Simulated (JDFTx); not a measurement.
# MoP (P-6m2) in JDFTx: settings compared

One crystal, MoP, is run at these levels: PBE, LDA, PBEsol, RPBE, revPBE; tasks: band structure.

Everything below comes from runs of JDFTx 1.7.0 (patched build). Logs are shortened: lines on timing, memory, paths and dates and some standing lists are left out, and cuts for length are marked. The log counts tension as positive stress, the text compression.

### Step 1. Starting point

Symmetry: P-6m2, No. 187, hexagonal system. The conventional cell has a = 3.223 Å, b = 3.223 Å, c = 3.191 Å, α = 90.00°, β = 90.00°, γ = 120.00°. Mo (site symmetry -6m2) is surrounded by 6 P at 2.45 Å. P (site symmetry -6m2) has 6 Mo at 2.45 Å as nearest neighbours.

### Step 2. Band structure, PBE

The input, bands.in:

```
include MoP.lattice
coords-type Lattice
include MoP.ionpos

ion-species pseudo/Mo.upf
ion-species pseudo/P.upf
elec-cutoff 40 320
elec-ex-corr gga-PBE
elec-smearing Fermi 0.0018374661
elec-n-bands 15
electronic-minimize nIterations 30 energyDiffThreshold 1e-06
davidson-band-ratio 1.3
forces-output-coords Cartesian
include path.kpoints
symmetries none
fix-electron-density run.$VAR

dump-name bands.$VAR
dump End Ecomponents EigStats BandEigs Kpoints Forces
```

The input, MoP.lattice:

```
lattice \
    6.0905872997    -3.0452936498     0.0000000000 \
    0.0000000000     5.2746033255     0.0000000000 \
    0.0000000000     0.0000000000     6.0301160637
```

The input, MoP.ionpos:

```
ion Mo     0.0000000000     0.0000000000     0.0000000000 1
ion P      0.3333333333     0.6666666667     0.5000000000 1
```

The input, path.kpoints:

```
kpoint +0.0000000000 +0.0000000000 +0.0000000000 0.020000000000
kpoint +0.1000000000 +0.0000000000 +0.0000000000 0.020000000000
kpoint +0.2000000000 +0.0000000000 +0.0000000000 0.020000000000
kpoint +0.3000000000 +0.0000000000 +0.0000000000 0.020000000000
kpoint +0.4000000000 +0.0000000000 +0.0000000000 0.020000000000
kpoint +0.5000000000 +0.0000000000 +0.0000000000 0.020000000000
kpoint +0.4444444444 +0.1111111111 +0.0000000000 0.020000000000
kpoint +0.3888888889 +0.2222222222 +0.0000000000 0.020000000000
kpoint +0.3333333333 +0.3333333333 +0.0000000000 0.020000000000
kpoint +0.2777777778 +0.2777777778 +0.0000000000 0.020000000000
kpoint +0.2222222222 +0.2222222222 +0.0000000000 0.020000000000
kpoint +0.1666666667 +0.1666666667 +0.0000000000 0.020000000000
kpoint +0.1111111111 +0.1111111111 +0.0000000000 0.020000000000
kpoint +0.0555555556 +0.0555555556 +0.0000000000 0.020000000000
kpoint +0.0000000000 +0.0000000000 +0.0000000000 0.020000000000
kpoint +0.0000000000 +0.0000000000 +0.1000000000 0.020000000000
kpoint +0.0000000000 +0.0000000000 +0.2000000000 0.020000000000
kpoint +0.0000000000 +0.0000000000 +0.3000000000 0.020000000000
kpoint +0.0000000000 +0.0000000000 +0.4000000000 0.020000000000
kpoint +0.0000000000 +0.0000000000 +0.5000000000 0.020000000000
kpoint +0.0833333333 +0.0000000000 +0.5000000000 0.020000000000
kpoint +0.1666666667 +0.0000000000 +0.5000000000 0.020000000000
kpoint +0.2500000000 +0.0000000000 +0.5000000000 0.020000000000
kpoint +0.3333333333 +0.0000000000 +0.5000000000 0.020000000000
kpoint +0.4166666667 +0.0000000000 +0.5000000000 0.020000000000
kpoint +0.5000000000 +0.0000000000 +0.5000000000 0.020000000000
kpoint +0.4444444444 +0.1111111111 +0.5000000000 0.020000000000
kpoint +0.3888888889 +0.2222222222 +0.5000000000 0.020000000000
kpoint +0.3333333333 +0.3333333333 +0.5000000000 0.020000000000
kpoint +0.2916666667 +0.2916666667 +0.5000000000 0.020000000000
kpoint +0.2500000000 +0.2500000000 +0.5000000000 0.020000000000
kpoint +0.2083333333 +0.2083333333 +0.5000000000 0.020000000000
kpoint +0.1666666667 +0.1666666667 +0.5000000000 0.020000000000
kpoint +0.1250000000 +0.1250000000 +0.5000000000 0.020000000000
kpoint +0.0833333333 +0.0833333333 +0.5000000000 0.020000000000
kpoint +0.0416666667 +0.0416666667 +0.5000000000 0.020000000000
kpoint +0.0000000000 +0.0000000000 +0.5000000000 0.020000000000
kpoint +0.5000000000 +0.0000000000 +0.5000000000 0.020000000000
kpoint +0.5000000000 +0.0000000000 +0.4166666667 0.020000000000
kpoint +0.5000000000 +0.0000000000 +0.3333333333 0.020000000000
kpoint +0.5000000000 +0.0000000000 +0.2500000000 0.020000000000
kpoint +0.5000000000 +0.0000000000 +0.1666666667 0.020000000000
kpoint +0.5000000000 +0.0000000000 +0.0833333333 0.020000000000
kpoint +0.5000000000 +0.0000000000 +0.0000000000 0.020000000000
kpoint +0.3333333333 +0.3333333333 +0.0000000000 0.020000000000
kpoint +0.3333333333 +0.3333333333 +0.1000000000 0.020000000000
kpoint +0.3333333333 +0.3333333333 +0.2000000000 0.020000000000
kpoint +0.3333333333 +0.3333333333 +0.3000000000 0.020000000000
kpoint +0.3333333333 +0.3333333333 +0.4000000000 0.020000000000
kpoint +0.3333333333 +0.3333333333 +0.5000000000 0.020000000000
```

Potentials or basis: PseudoDojo-SR-PBE-0.5-standard with smoothed tails.

The run is started by

```console
$ jdftx -c 1 -i bands.in -o bands.out
```

Standard output:

```text
*************** JDFTx 1.7.0 (patched build) ***************

Input parsed successfully to the following command list (including defaults):
[... the input with its defaults ...]

---------- Initializing the Grid ----------
R =
[      6.09059     -3.04529            0  ]
[            0       5.2746            0  ]
[            0            0      6.03012  ]
unit cell volume = 193.72
G =
[    1.03162   0.595607         -0  ]
[          0    1.19121          0  ]
[          0         -0    1.04197  ]
Minimum fftbox size, Smin = [  52  52  52  ]
Chosen fftbox size, S = [  54  54  54  ]

---------- Initializing tighter grid for wavefunction operations ----------
R =
[      6.09059     -3.04529            0  ]
[            0       5.2746            0  ]
[            0            0      6.03012  ]
unit cell volume = 193.72
G =
[    1.03162   0.595607         -0  ]
[          0    1.19121          0  ]
[          0         -0    1.04197  ]
Minimum fftbox size, Smin = [  36  36  36  ]
Chosen fftbox size, S = [  36  36  36  ]

---------- Exchange Correlation functional ----------
Initalized PBE GGA exchange.
Initalized PBE GGA correlation.

---------- Setting up pseudopotentials ----------
Width of ionic core gaussian charges (only for fluid interactions / plotting) set to 0

Reading pseudopotential file 'pseudo/Mo.upf':
  'Mo' pseudopotential, 'PBE' functional
  Generated using ONCVPSP code by D. R. Hamann
  14 valence electrons, 4 orbitals, 6 projectors, 1001 radial grid points, with lMax = 2
    4S    l: 0   occupation:  2.0   eigenvalue: -2.364714
    4P    l: 1   occupation:  6.0   eigenvalue: -1.414320
    4D    l: 2   occupation:  5.0   eigenvalue: -0.137921
    5S    l: 0   occupation:  1.0   eigenvalue: -0.150182
  Core radius for overlap checks: 1.35 bohrs.

Reading pseudopotential file 'pseudo/P.upf':
  'P' pseudopotential, 'PBE' functional
  Generated using ONCVPSP code by D. R. Hamann
  5 valence electrons, 2 orbitals, 6 projectors, 1001 radial grid points, with lMax = 2
    3S    l: 0   occupation:  2.0   eigenvalue: -0.513364
    3P    l: 1   occupation:  3.0   eigenvalue: -0.202372
  Core radius for overlap checks: 1.66 bohrs.

Initialized 2 species with 2 total atoms.

Folded 50 k-points by 1x1x1 to 50 k-points.

---------- Setting up k-points, bands, fillings ----------
No reducable k-points.
Computing the number of bands and number of electrons
Calculating initial fillings.
nElectrons:  19.000000   nBands: 15   nStates: 50

----- Setting up reduced wavefunction bases (one per k-point) -----
average nbasis = 2338.840 , ideal nbasis = 2340.769

---------- Setting up ewald sum ----------
Optimum gaussian width for ewald sums = 2.056506 bohr.
Real space sum over 1331 unit cells with max indices [  5  5  5  ]
Reciprocal space sum over 2197 terms with max indices [  6  6  6  ]

---------- Allocating electronic variables ----------
Reading n from file 'run.n' ... done
Initializing wave functions:  linear combination of atomic orbitals
Note: number of bands (15) exceeds available atomic orbitals (14)

----------- Band structure minimization -------------
Minimization will be done independently for each quantum number.

---- Minimization of quantum number:     0  [ +0.0000000 +0.0000000 +0.0000000 ]  0.040000000 ----
BandDavidson: Iter:   0  Eband: +0.164034163410535
BandDavidson: Iter:   1  Eband: +0.141909049580686  dEband: -2.212511e-02
BandDavidson: Iter:   2  Eband: +0.135926947771924  dEband: -5.982102e-03
BandDavidson: Iter:   3  Eband: +0.135307751084625  dEband: -6.191967e-04
[... 688 lines of inner loops ...]
BandDavidson: Iter:   7  Eband: +0.131302848882411  dEband: -1.188462e-06
BandDavidson: Iter:   8  Eband: +0.131302486348249  dEband: -3.625342e-07
BandDavidson: Converged (dEband<1.000000e-06)
	FillingsUpdate:  mu: +0.638050093  nElectrons: 19.000000
WARNING: these k-points are no uniform mesh, so that mu and the fillings of partly filled bands are only those of these points: take mu from the calculation that made the density or potential.

Dumping 'bands.eigStats' ...
	eMin: -1.610250 at state 14 ( [ +0.000000 +0.000000 +0.000000 ] spin 0 )
	HOMO: +0.636611 at state 8 ( [ +0.333333 +0.333333 +0.000000 ] spin 0 )
	mu  : +0.638050
	LUMO: +0.638414 at state 12 ( [ +0.111111 +0.111111 +0.000000 ] spin 0 )
	eMax: +1.040369 at state 9 ( [ +0.277778 +0.277778 +0.000000 ] spin 0 )
	HOMO-LUMO gap: +0.001803
	Optical gap  : +0.027656 at state 8 ( [ +0.333333 +0.333333 +0.000000 ] spin 0 )
Done!
[note: mu, HOMO and LUMO in a band run belong to the points of the path alone and aren't those of the crystal]
```

It took 17 s on 1 thread of Arm Neoverse V2, shared host; peak memory 0.09 GiB.

What came out:

- Band gap along the path: none (metal or under the smearing width)

Levels at the corners of the path, in eV from the Fermi level:
```csv
point,band 6,band 7,band 8,band 9,band 10,band 11,band 12,band 13
Γ,-4.17,-3.29,-3.29,-0.70,0.29,0.29,4.14,4.14
M,-7.24,-3.93,-3.72,-1.26,-0.41,1.73,2.37,4.66
K,-6.55,-5.24,-3.74,-1.51,-0.06,0.69,0.81,6.84
Γ,-4.17,-3.29,-3.29,-0.70,0.29,0.29,4.14,4.14
A,-7.82,-2.71,-2.71,-1.66,-1.66,1.34,2.95,2.95
L,-6.12,-5.28,-4.42,-1.03,1.45,1.85,3.56,5.07
H,-6.87,-5.69,-3.24,-1.30,1.56,3.30,4.23,4.29
A,-7.82,-2.71,-2.71,-1.66,-1.66,1.34,2.95,2.95
L,-6.12,-5.28,-4.42,-1.03,1.45,1.85,3.56,5.07
M,-7.24,-3.93,-3.72,-1.26,-0.41,1.73,2.37,4.66
K,-6.55,-5.24,-3.74,-1.51,-0.06,0.69,0.81,6.84
H,-6.87,-5.69,-3.24,-1.30,1.56,3.30,4.23,4.29
```

### Step 3. Band structure, LDA

bands.in, as its differences from that of step 2:

```diff
@@ -7,3 +7,3 @@
 elec-cutoff 40 320
-elec-ex-corr gga-PBE
+elec-ex-corr lda-PW
 elec-smearing Fermi 0.0018374661
```

MoP.lattice is that of step 2.

MoP.ionpos is that of step 2.

path.kpoints is that of step 2.

Potentials or basis: PseudoDojo-SR-LDA-0.4.1-standard with smoothed tails.

The run is started by

```console
$ jdftx -c 1 -i bands.in -o bands.out
```

Wall time 16 s (1 thread of Arm Neoverse V2, shared host); peak memory 0.09 GiB.

It converged, with:

| Item | Value |
| --- | --- |
| Band gap along the path | none (metal or under the smearing width) |

Levels at the corners of the path, in eV from the Fermi level:
| point | band 7 | band 8 | band 9 | band 10 | band 11 | band 12 |
| --- | --- | --- | --- | --- | --- | --- |
| Γ | -3.29 | -3.29 | -0.68 | 0.29 | 0.29 | 4.13 |
| M | -3.92 | -3.73 | -1.24 | -0.41 | 1.73 | 2.35 |
| K | -5.21 | -3.73 | -1.50 | -0.06 | 0.66 | 0.81 |
| Γ | -3.29 | -3.29 | -0.68 | 0.29 | 0.29 | 4.13 |
| A | -2.70 | -2.70 | -1.67 | -1.67 | 1.31 | 2.96 |
| L | -5.24 | -4.40 | -1.02 | 1.44 | 1.82 | 3.56 |
| H | -5.66 | -3.20 | -1.31 | 1.52 | 3.30 | 4.22 |
| A | -2.70 | -2.70 | -1.67 | -1.67 | 1.31 | 2.96 |
| L | -5.24 | -4.40 | -1.02 | 1.44 | 1.82 | 3.56 |
| M | -3.92 | -3.73 | -1.24 | -0.41 | 1.73 | 2.35 |
| K | -5.21 | -3.73 | -1.50 | -0.06 | 0.66 | 0.81 |
| H | -5.66 | -3.20 | -1.31 | 1.52 | 3.30 | 4.22 |

### Step 4. Band structure, PBEsol

bands.in, as its differences from that of step 3:

```diff
@@ -1,4 +1,8 @@
-include MoP.lattice
+lattice \
+    6.0905872997    -3.0452936498     0.0000000000 \
+    0.0000000000     5.2746033255     0.0000000000 \
+    0.0000000000     0.0000000000     6.0301160637
 coords-type Lattice
-include MoP.ionpos
+ion Mo     0.0000000000     0.0000000000     0.0000000000 1
+ion P      0.3333333333     0.6666666667     0.5000000000 1
 
@@ -7,3 +11,3 @@
 elec-cutoff 40 320
-elec-ex-corr lda-PW
+elec-ex-corr gga-PBEsol
 elec-smearing Fermi 0.0018374661
```

path.kpoints is that of step 3.

Potentials or basis: PseudoDojo-SR-PBEsol-0.4.1-standard with smoothed tails.

The run is started by

```console
$ jdftx -c 1 -i bands.in -o bands.out
```

It took 16 s on 1 thread of Arm Neoverse V2, shared host; peak memory 0.09 GiB.

Results (log left out):

* Band gap along the path: none (metal or under the smearing width)

Levels at the corners of the path, in eV from the Fermi level:
| point | band 7 | band 8 | band 9 | band 10 | band 11 | band 12 |
| --- | --- | --- | --- | --- | --- | --- |
| Γ | -3.29 | -3.29 | -0.68 | 0.29 | 0.29 | 4.16 |
| M | -3.92 | -3.76 | -1.24 | -0.41 | 1.73 | 2.37 |
| K | -5.26 | -3.73 | -1.51 | -0.06 | 0.67 | 0.81 |
| Γ | -3.29 | -3.29 | -0.68 | 0.29 | 0.29 | 4.16 |
| A | -2.70 | -2.70 | -1.67 | -1.67 | 1.33 | 2.96 |
| L | -5.28 | -4.42 | -1.05 | 1.45 | 1.84 | 3.56 |
| H | -5.69 | -3.23 | -1.32 | 1.54 | 3.32 | 4.24 |
| A | -2.70 | -2.70 | -1.67 | -1.67 | 1.33 | 2.96 |
| L | -5.28 | -4.42 | -1.05 | 1.45 | 1.84 | 3.56 |
| M | -3.92 | -3.76 | -1.24 | -0.41 | 1.73 | 2.37 |
| K | -5.26 | -3.73 | -1.51 | -0.06 | 0.67 | 0.81 |
| H | -5.69 | -3.23 | -1.32 | 1.54 | 3.32 | 4.24 |

(Part 1 of 2 ends here.)
